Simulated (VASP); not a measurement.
## C: relaxation of cell and atoms with rev-vdW-DF2

The system is C, a slab with vacuum.

```xyz
6
Lattice="2.4673 0.0000 0.0000 -1.2336 2.1367 0.0000 0.0000 0.0000 25.8031" Properties=species:S:1:pos:R:3 pbc="T T T"
C     0.0000    0.0000    9.0000
C     1.2336    0.7122    9.0000
C     0.0000    0.0000   12.9015
C     0.0000    1.4245   12.9015
C     0.0000    0.0000   16.8031
C     1.2336    0.7122   16.8031
```

The slab is cut from a database's or a generator's crystal, which needn't be the stable form of the element.

* Program: VASP 6.6.1
* Task: relaxation of cell and atoms
* Functional: rev-vdW-DF2
* Potentials or basis: VASP PAW PBE potentials, release 64 (C)
* Cutoff: 600 eV
* k mesh: 15 × 15 × 1
* Occupations: gaussian, width 0.03 eV
* Spin: no spin polarisation
* Further INCAR settings: ALGO = Normal; EDIFF = 1e-06; IBRION = 2; EDIFFG = -0.01; NSW = 90; ISIF = 3

```
Relaxed volume                         : 22.62 Å³/atom
Relaxed cell                           : a = 2.464 Å, b = 2.464 Å, c = 25.803 Å, α = 90.00°, β = 90.00°, γ = 120.00°
Space group after relaxing (to 0.05 Å) : P-6m2 (No. 187)
Energy gained by relaxing              : 10.4 meV/atom
Ionic steps                            : 28
Largest force after relaxing           : 0.004 eV/Å
Band gap on the k mesh                 : 0.01 eV, direct
```

Forces on the atoms (eV/Å):
```
C    0.000  0.000 -0.001
C    0.000  0.000  0.004
C    0.000  0.000  0.000
C    0.000  0.000  0.000
C    0.000  0.000  0.001
C    0.000  0.000 -0.004
```

Step by step:
```
step  energy change (eV)  largest force (eV/Å)  pressure (GPa)  volume (Å³)
   1              0.0000                0.0392           -0.58       136.03
   2              0.0014                0.0381            0.46       135.16
   3             -0.0005                0.0387           -0.23       135.74
   4             -0.0007                0.0366           -0.23       135.73
   5             -0.0015                0.0438           -0.22       135.73
   6             -0.0030                0.0579           -0.20       135.71
   7             -0.0058                0.0856           -0.16       135.68
   8             -0.0113                0.1407           -0.08       135.61
   9             -0.0209                0.2498            0.07       135.49
  10             -0.0330                0.4628            0.40       135.23
  11             -0.0083                0.8835            1.19       134.72
  12             -0.0343                0.5219            0.50       135.16
  13             -0.0343                0.5212            0.50       135.16
  14             -0.0345                0.5204            0.50       135.16
  15             -0.0349                0.5185            0.49       135.17
  16             -0.0356                0.5154            0.47       135.19
  17             -0.0371                0.5085            0.44       135.22
  18             -0.0399                0.4947            0.38       135.28
  19             -0.0449                0.4661            0.25       135.40
  20             -0.0521                0.4066            0.00       135.65
  21             -0.0521                0.3192           -0.44       136.14
  22             -0.0549                0.3549           -0.21       135.87
  23             -0.0573                0.2955           -0.13       135.81
  24             -0.0617                0.1205            0.10       135.60
  25             -0.0578                0.2303            0.57       135.19
  26             -0.0623                0.0283            0.23       135.49
  27             -0.0626                0.0128            0.05       135.64
  28             -0.0627                0.0038           -0.05       135.72
```

Final structure:
```xyz
6
Lattice="2.4645 0.0000 0.0000 -1.2322 2.1343 0.0000 0.0000 0.0000 25.8031" Properties=species:S:1:pos:R:3 pbc="T T T"
C     0.0000    0.0000    9.5695
C     1.2322    0.7114    9.5687
C     0.0000    0.0000   12.9015
C     0.0000    1.4229   12.9015
C     0.0000    0.0000   16.2336
C     1.2322    0.7114   16.2344
```

Levels at points of the mesh, in eV from the valence-band top:
```tsv
k point	band 9	band 10	band 11	band 12	band 13	band 14	band 15	band 16
(0.00, 0.00, 0.00)	-3.07	-3.07	-3.04	-3.04	3.18	3.37	4.30	5.16
```

It took 78 min on 2 MPI ranks on Intel(R) Xeon(R) Platinum 8259CL CPU @ 2.50GHz (Skylake/Cascade Lake), with other jobs on the host, peak memory 0.69 GiB a rank.

Caveat: the PAW data sets were made with another functional, which shifts forces and pressure a little.
